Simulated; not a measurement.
Crystal: CaAs2Pd2.

```
Pd As Ca
1.0
    -2.15490    2.15490    5.11336
     2.15490   -2.15490    5.11336
     2.15490    2.15490   -5.11336
Pd As Ca
2 2 1
Cartesian
  2.1549 0.0000 2.5567
  0.0000 2.1549 2.5567
  0.0000 0.0000 6.3432
  0.0000 0.0000 3.8836
  0.0000 0.0000 0.0000
```

The cell is a database's computed one.

| Quantity | Value |
| --- | --- |
| Program | unnamed code |
| Task | relaxation of cell and atoms |
| Functional | RPBE |
| Potentials or basis | built-in PAW |
| Cutoff | 420 eV (not typed: the program's choice for these potentials) |
| k mesh | 9 × 9 × 9 |
| Occupations | fermi-dirac, width 0.05 eV |
| Spin | no spin polarisation |

At the start: volume 19.00 Å³/atom.

Where does the relaxation end?

It ends after 5 steps and the volume is 20.02 Å³/atom (+5.4 %); space group I4/mmm (No. 139, to 0.05 Å).

The path:
```
step  energy change (eV)  largest force (eV/Å)  volume (Å³)
   1              0.0000                0.1069        94.98
   2             -0.0689                0.1257       100.50
   3             -0.0704                0.0418       100.13
   4             -0.0705                0.0035       100.12
   5             -0.0716                0.0037       100.12
```

Final structure:
```
Pd As Ca
1.0
    -2.20044    2.20044    5.16923
     2.20044   -2.20044    5.16923
     2.20044    2.20044   -5.16923
Pd As Ca
2 2 1
Direct
  0.25000 0.75000 0.50000
  0.75000 0.25000 0.50000
  0.62175 0.62175 0.00000
  0.37825 0.37825 0.00000
  0.00000 0.00000 0.00000
```

Caveat: the plane-wave basis is chosen anew once the cell has moved, so the energies of steps on either side of that aren't comparable; the PAW data sets come from PBE, with cores solved anew for the run's functional, which leaves a small shift of forces and pressure.

The RPBE cell relaxation behind this (5 atoms in its input) took 15 s (wall time) on 2 threads of AMD EPYC 9R45 (Zen 5), with a peak memory of 0.67 GiB. Command: `dft run input.yaml --threads 2 --pin off --max-ram 5632MiB --backend cpu --events-out ev --progress --plain --runs-dir out`. The host was shared, so the time is rough. The program was a development build.
